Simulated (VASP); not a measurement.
A run of VASP 6.6.1 is set up as follows.

Contents of INCAR:

```
SYSTEM = Nb2N
  ALGO = Normal
  EDIFF = 1E-6
  EDIFFG = -0.01
  ENCUT = 600
  GGA = RP
  IBRION = 2
  ISIF = 3
  ISMEAR = -1
  IVDW = 13
  LASPH = .True.
  LCHARG = .False.
  LREAL = .False.
  LWAVE = .False.
  NELM = 80
  NSW = 40
  PREC = Accurate
  SIGMA = 0.05
```

The input KPOINTS:

```
k-points
0
Gamma
  10 10 6
  0 0 0
```

Contents of POSCAR:

```
Nb2N
1.0
    3.1574200603      0.0000000000      0.0000000000
   -1.5787100301      2.7344059826      0.0000000000
    0.0000000000      0.0000000000      4.8566930000
Nb N
2 1
Direct
    0.3333333333      0.6666666667      0.7475800000
    0.6666666667      0.3333333333      0.2524200000
    0.0000000000      0.0000000000      0.5000000000
```

Potentials or basis: VASP PAW PBE potentials, release 64 (Nb_sv, N).

Run with:

```bash
$ cat potpaw_PBE.64/Nb_sv/POTCAR potpaw_PBE.64/N/POTCAR > POTCAR
$ mpirun -np 1 vasp_std > vasp.out
```

Question: Predict the band gap on the k mesh.

Answer: None (metal or under the smearing width).

Question: What does it give for the space group after relaxing (to 0.05 Å)?

Answer: P-3m1 (No. 164).

Question: Predict the relaxed cell.

Answer: a = 3.121 Å, b = 3.121 Å, c = 4.808 Å, α = 90.00°, β = 90.00°, γ = 120.00°.

Final structure:
```
CELL_PARAMETERS angstrom
3.12089 0.00000 0.00000
-1.56044 2.70277 0.00000
0.00000 0.00000 4.80775
ATOMIC_POSITIONS crystal
Nb 0.33333 0.66667 0.74771
Nb 0.66667 0.33333 0.25229
N 0.00000 0.00000 0.50000
```

Timing: the RPBE+D4 cell relaxation behind this (3 atoms in its input) took 12 min (wall time) on one MPI rank of Intel Xeon Platinum 8488C (Sapphire Rapids). The host was shared, so the time is rough.
